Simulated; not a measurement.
Input and command of a plane-wave DFT calculation:

```yaml
crystal:
  lattice:
    - [-4.772202738, 4.772202738, 0.0]
    - [0.0, 4.772202738, -4.772202738]
    - [-4.772202738, 0.0, -4.772202738]
  atoms:
    - { symbol: Al, position: [0.0, 0.0, 0.0] }
    - { symbol: Al, position: [0.5, 0.5, 0.5] }
    - { symbol: In, position: [0.5, 0.0, 0.0] }
    - { symbol: In, position: [0.0, 0.5, 0.5] }
    - { symbol: In, position: [0.0, 0.0, 0.5] }
    - { symbol: In, position: [0.5, 0.5, 0.0] }
    - { symbol: Ga, position: [0.0, 0.5, 0.0] }
    - { symbol: In, position: [0.5, 0.0, 0.5] }
    - { symbol: "N", position: [0.6158161736, 0.1525514792, 0.6158161736] }
    - { symbol: "N", position: [0.1158161736, 0.6525514792, 0.1158161736] }
    - { symbol: "N", position: [0.6158161736, 0.6158161736, 0.6158161736] }
    - { symbol: "N", position: [0.1158161736, 0.1158161736, 0.1158161736] }
    - { symbol: "N", position: [0.1525514792, 0.6158161736, 0.6158161736] }
    - { symbol: "N", position: [0.6525514792, 0.1158161736, 0.1158161736] }
    - { symbol: "N", position: [0.6158161736, 0.6158161736, 0.1525514792] }
    - { symbol: "N", position: [0.1158161736, 0.1158161736, 0.6525514792] }
basis:
  ecutwfc: 500
kpoints:
  mp_grid: { grid: [6, 6, 6] }
hamiltonian:
  xc: r2scan
scf:
  occupations: { method: gaussian, width: 0.02 }
output:
  forces: true
  stress: true
  eigenvalues: true
relax:
  adjacent_minimum: "off"
  f_tol: 0.015
  max_steps: 60
  cell: { stress_tol: 0.15 }
```

```bash
dft run input.yaml --threads 2 --pin off --max-ram 5120MiB --backend cpu --events-out ev --progress --plain --runs-dir out
```

Processor: Arm Neoverse V1, 2 threads, on a host shared with other jobs.

Estimate time, memory and problem size.

About 7.7 min on 2 threads of Arm Neoverse V1, with other jobs on the host, peak memory 1.2 GiB. It solves 78 bands at 30 k points (the mesh reduced by symmetry) with about 5577 plane waves (on the last cell), in 41 SCF iterations over 7 ionic steps.
